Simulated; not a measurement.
# Sr₂RuO₄: input and output of an SCF run

The cell (7 atoms) is Sr₂RuO₄ as an experimental structure (space group I4/mmm). Source: COD entry 1008660; the sample's temperature and pressure aren't taken into account, and it need not be the stable phase.

Theory: DFT, PBE, PAW, plane waves, scalar-relativistic (development build ahead of 0.2.0).

Input file:

```yaml
crystal:
  lattice:
    - [-1.93179, 1.93179, 6.35775]
    - [1.93179, -1.93179, 6.35775]
    - [1.93179, 1.93179, -6.35775]
  atoms:
    - { symbol: Sr, position: [0.3526, 0.3526, 0.0] }
    - { symbol: Sr, position: [0.6474, 0.6474, 0.0] }
    - { symbol: Ru, position: [0.0, 0.0, 0.0], spin: 2.0 }
    - { symbol: O, position: [0.5, 0.0, 0.5] }
    - { symbol: O, position: [0.0, 0.5, 0.5] }
    - { symbol: O, position: [0.1625, 0.1625, 0.0] }
    - { symbol: O, position: [0.8375, 0.8375, 0.0] }
magnetization:
  spin_polarized: true
hamiltonian:
  xc: pbe
  pseudopotentials: { kind: paw }
basis:
  ecutwfc: 420
kpoints:
  mp_grid: { grid: [5, 5, 7] }
scf:
  occupations: { method: fermi_dirac, width: 0.03 }
  lower_state_search: standard
output:
  forces: true
  stress: true
```

What the program printed (shortened):

```
Warning: crystal.symmetry: narrowed to the stabiliser of the k-point mesh — unitary ops 16 → 4; excluded 12 operations that carry a point of the 5×5×7 mesh (shift [0, 0, 0]) off the mesh (the run samples exactly the mesh kpoints.mp_grid names, as under crystal.symmetry.detect: false, and its converged state has the mesh's symmetry, not the crystal's; [...]
basis.fft_grid_basis auto: the FFT boxes are laid along the combinations [[1, 0, 1], [0, 1, 1], [0, 0, 1]] of the cell's own vectors, 3.864, 3.864 and 6.920 Å long. The dense box has 27×27×48 points. Along the cell's own vectors, as sized, it would have 48×48×48, 3.16 times as many. [...]
the run goes by scf.lower_state_search standard: where its kind and settings allow, a search for a lower-energy state can add stability tests and further SCF calculations, which can take several times, in some runs tens of times, as long as the SCF (see the manual's entry of the key); [...]
Pseudopotentials: kind: paw
Pseudopotential: Sr, paw, valence charge 10, recommended cutoff 420 eV (normal), Sr.paw
Pseudopotential: Ru, paw, valence charge 16, recommended cutoff 420 eV (normal), Ru.paw
Pseudopotential: O, paw, valence charge 6, recommended cutoff 420 eV (normal), O.paw
Functional definition: PBE
Crystal: 7 atoms, lattice volume = 94.904 Å³
Basis set: ecut = 420 eV, 1889 PW (Γ), FFT grids on a1+a3, a2+a3, a3, exchange–correlation on 54×54×96 points (8 copies of the dense FFT grid, shifted against one another)
Bands: 38, of which v1, the nominal top of the filled ones, is band 30 counted from 1 (29 counted from 0)
Symmetry: 4 space group operations
k-points: 54 of 175
Non-local potential: Sr, projectors of the file, l = 0: 3, l = 1: 2, l = 2: 2
Non-local potential: Ru, projectors of the file, l = 0: 3, l = 1: 2, l = 2: 2, l = 3: 1
Non-local potential: O, projectors of the file, l = 0: 2, l = 1: 2, l = 2: 1
Initial density: superposition of atomic densities (chi_scale 0.1, normalization cell, long waves kept (reshape's long-wave potential 0.28 eV rms))
Starting moments: Σ|m| = 2 μB on 1 of 7 sites
Initial wavefunctions: pseudopotential atomic-orbital guess
Functional: x = pbe(κ = 0.804, μ = 0.2195149727645171), c = pbe(β = 0.06672455060314922)
SCF iter   1: F=—  HF=-15247.155091 eV  |F-HF|=—  |Δ(HF+E_count)|=         —  Δρ=9.21e-2 (↑9.21e-2 ↓4.86e-2)  dr2=4.77e1  dr2_m=6.09e-1  M=0.589 μB ∫|m|=0.755 μB  β_m=0.30  ethr=3.10e-3  ⟨swp⟩=10.0  Hψ=21946  notcnv=0
Mixer restart at iter 1: flushing history
preconditioner: auto → Kerker (q_TF=auto, 2.528 Å⁻¹)  [metal: Δε(μ)=0.005 eV  Ē_g=13.533 eV  σ=0.030 eV  W_gap=0.04  n_scr=32 (ndim 8)  ℏωp=26.4 eV  f_vac=0.000  D(μ)=3.84/eV (n_scr^D=32)]
spin=Collinear: Kerker preconditioning applied to the charge; magnetization (m = ρ↑ − ρ↓) channel mixes plain (no charge-response kernel on spin).
SCF iter   2: F=—  HF=-15245.514154 eV  |F-HF|=—  |Δ(HF+E_count)|=    1.64e0  Δρ=5.95e-2 (↑5.95e-2 ↓2.80e-2)  dr2=1.95e1  dr2_m=4.22e-1  M=0.426 μB ∫|m|=0.520 μB  β_m=0.52  ethr=3.10e-3  ⟨swp⟩=3.0  Hψ=9360  notcnv=0  defer=193
SCF iter   3: F=—  HF=-15242.140016 eV  |F-HF|=—  |Δ(HF+E_count)|=    3.37e0  Δρ=1.59e-2 (↑1.59e-2 ↓1.47e-2)  dr2=2.53e0  dr2_m=2.13e-2  M=0.370 μB ∫|m|=0.398 μB  β_m=0.68  ethr=3.10e-3  ⟨swp⟩=4.7  Hψ=11413  notcnv=0  defer=249
SCF iter   4: F=—  HF=-15241.666932 eV  |F-HF|=—  |Δ(HF+E_count)|=   4.73e-1  Δρ=1.10e-2 (↑1.10e-2 ↓1.01e-2)  dr2=5.05e-1  dr2_m=3.42e-3  M=0.397 μB ∫|m|=0.408 μB  β_m=0.69  ethr=3.10e-3  ⟨swp⟩=3.8  Hψ=8260  notcnv=0  defer=291
SCF iter   5: F=—  HF=-15241.629883 eV  |F-HF|=—  |Δ(HF+E_count)|=   3.70e-2  Δρ=5.33e-3 (↑5.33e-3 ↓4.21e-3)  dr2=1.27e-1  dr2_m=2.56e-3  M=0.436 μB ∫|m|=0.445 μB  β_m=0.80  ethr=8.41e-4  ⟨swp⟩=2.6  Hψ=6719  notcnv=0  defer=290
SCF iter   6: F=—  HF=-15241.612823 eV  |F-HF|=—  |Δ(HF+E_count)|=   1.71e-2  Δρ=2.02e-3 (↑2.02e-3 ↓2.02e-3)  dr2=2.32e-2  dr2_m=1.49e-3  M=0.491 μB ∫|m|=0.502 μB  β_m=0.85  ethr=2.12e-4  ⟨swp⟩=3.7  Hψ=6785  notcnv=0  defer=290
SCF iter   7: F=—  HF=-15241.610812 eV  |F-HF|=—  |Δ(HF+E_count)|=   2.01e-3  Δρ=1.43e-3 (↑9.73e-4 ↓1.43e-3)  dr2=9.77e-3  dr2_m=2.93e-4  M=0.519 μB ∫|m|=0.531 μB  β_m=0.87  ethr=3.86e-5  ⟨swp⟩=2.1  Hψ=7019  notcnv=0  defer=289
SCF iter   8: F=—  HF=-15241.610333 eV  |F-HF|=—  |Δ(HF+E_count)|=   4.79e-4  Δρ=1.00e-3 (↑7.02e-4 ↓1.00e-3)  dr2=3.14e-3  dr2_m=1.99e-4  M=0.541 μB ∫|m|=0.554 μB  β_m=0.90  ethr=1.63e-5  ⟨swp⟩=2.1  Hψ=5917  notcnv=0  defer=289
SCF iter   9: F=—  HF=-15241.610829 eV  |F-HF|=—  |Δ(HF+E_count)|=   4.96e-4  Δρ=3.51e-4 (↑2.46e-4 ↓3.51e-4)  dr2=3.17e-4  dr2_m=4.87e-5  M=0.557 μB ∫|m|=0.571 μB  β_m=0.95  ethr=5.23e-6  ⟨swp⟩=2.1  Hψ=6963  notcnv=0  defer=287
SCF iter  10: F=—  HF=-15241.610888 eV  |F-HF|=—  |Δ(HF+E_count)|=   5.88e-5  Δρ=8.35e-5 (↑8.35e-5 ↓5.41e-5)  dr2=9.85e-6  dr2_m=1.99e-6  M=0.571 μB ∫|m|=0.585 μB  β_m=0.97  ethr=5.29e-7  ⟨swp⟩=2.1  Hψ=6464  notcnv=0  defer=287
SCF iter  11: F=—  HF=-15241.610964 eV  |F-HF|=—  |Δ(HF+E_count)|=   7.59e-5  Δρ=3.65e-5 (↑3.65e-5 ↓2.59e-5)  dr2=1.67e-6  dr2_m=5.62e-7  M=0.572 μB ∫|m|=0.586 μB  β_m=0.99  ethr=1.64e-8  ⟨swp⟩=2.0  Hψ=7300  notcnv=0  defer=287
SCF iter  12: F=—  HF=-15241.610964 eV  |F-HF|=—  |Δ(HF+E_count)|=   5.79e-7  Δρ=1.23e-5 (↑1.08e-5 ↓1.23e-5)  dr2=1.19e-7  dr2_m=8.99e-8  M=0.574 μB ∫|m|=0.588 μB  β_m=0.99  ethr=2.78e-9  ⟨swp⟩=2.1  Hψ=7209  notcnv=0  defer=287
SCF iter  13: F=—  HF=-15241.610964 eV  |F-HF|=—  |Δ(HF+E_count)|=   4.26e-8  Δρ=4.30e-6 (↑4.30e-6 ↓2.55e-6)  dr2=5.59e-8  dr2_m=3.50e-9  M=0.574 μB ∫|m|=0.588 μB  β_m=1.00  ethr=1.98e-10  ⟨swp⟩=2.0  Hψ=7349  notcnv=0  defer=287
SCF iter  14: F=—  HF=-15241.610964 eV  |F-HF|=—  |Δ(HF+E_count)|=   1.03e-8  Δρ=1.21e-6 (↑1.17e-6 ↓1.21e-6)  dr2=4.07e-9  dr2_m=4.56e-10  M=0.574 μB ∫|m|=0.588 μB  β_m=1.00  ethr=9.32e-11  ⟨swp⟩=2.2  Hψ=5813  notcnv=0  defer=287
SCF iter  15: F=-15241.610964 eV  HF=-15241.610964 eV  |F-HF|=5.88e-10  |Δ(HF+E_count)|=   3.77e-9  Δρ=6.85e-7 (↑6.85e-7 ↓6.85e-7)  dr2=1.36e-9  dr2_m=1.67e-11  M=0.574 μB ∫|m|=0.588 μB  ethr=6.79e-12  ⟨swp⟩=11.7  Hψ=17529  notcnv=0
SCF 1 converged in 15 iterations: F = -15241.610964 eV  dr2 = 1.36e-9
  greatest PAW one-centre occupation: 0.998 electrons in one spin orbital (limit 2), on the Ru atom at site 2 (counted from 0), in its partial waves of l = 0
SCF converged after 15 iterations
Magnetization: 0.5742 μB (30.2871 up, 29.7129 down)
Absolute magnetization: 0.5891 μB (∫|ρ↑−ρ↓|, with the PAW one-centre terms)
Spin contamination: 0.0009 ħ² per cell (⟨S²⟩ above its minimum at these occupations)
Per-site moments (μB) at R_I (Å): [(0.0008, 0.9971), (0.0008, 0.9971), (0.2990, 0.7968), (0.0686, 0.7968), (0.0686, 0.7968), (0.0024, 0.8523), (0.0024, 0.8523)]
Free energy (F): -15241.610964 eV
Harris-Foulkes:  -15241.610964 eV  (|F-HF|=5.88e-10)
Internal energy: -15241.602296 eV  (E = F + TS)
E sigma→0 (E₀):  -15241.606630 eV
Entropy (-TS):   -0.008668 eV (-1.238 meV/atom)
Fermi energy:    11.587735 eV
--- Per-component energies (eV) ---
  E_band       = -299.263055
  E_kinetic    = 1707.316548
  E_local      = -4953.615013  (includes V_loc(G=0)·N_el)
  E_nonlocal   = 939.789563
  E_hartree    = 1697.114821
  E_xc         = -834.720138
  E_vxc        = -943.209294  (∫ρ·V_xc dr)
  E_paw        = -9481.201407  (= ΣΔE_a)
  E_vpaw       = -443.783983  (= ΣTr[D̂ρ^β])
  E_aug_tail   = 0.009498  (compensation charges beyond the density's cutoff)
  E_ewald      = -4316.296169
  E_smearing   = -0.008668  (= −TS)
  E_closure    = 0.000000  (closes the sum)
  Σ components = -15241.610964   (vs F -15241.610964, Δ=0.00e0)
--- Forces (eV/Å), atoms counted from 1 ---
  atom   1  Sr    -0.00032301    -0.00032301    -0.01634633
  atom   2  Sr     0.00032301     0.00032301     0.01634633
  atom   3  Ru    -0.00000000    -0.00000000     0.00000000
  atom   4  O      0.00000000     0.00000000     0.00000000
  atom   5  O      0.00000000     0.00000000     0.00000000
  atom   6  O      0.00025484     0.00025484     0.17915416
  atom   7  O     -0.00025484    -0.00025484    -0.17915416
  max |Σ_I F_I| component: 2.78e-17 eV/Å
--- Stress (GPa, compression-positive) ---
        2.794612       0.006655      -0.001179
        0.006655       2.794612      -0.001179
       -0.001179      -0.001179       4.169748
  P = ⅓ Tr σ = 3.2530 GPa (32.530 kbar)
```

Among 8 converged runs of this cell from various starts and settings, this end is the lowest found.

A small moment in a metal is sensitive to the mesh and the smearing. With one magnetic atom in the cell its copies can only be parallel; orders in a larger cell may lie lower. The mesh is too coarse to rank close states of a metal with certainty: differences of some tens of meV/atom may change, at times in sign. The mesh has less symmetry than the lattice, which lowers the symmetry of the run.

The run took 23 s on 2 threads of Arm Neoverse V1 (shared host), peak memory 0.56 GiB.
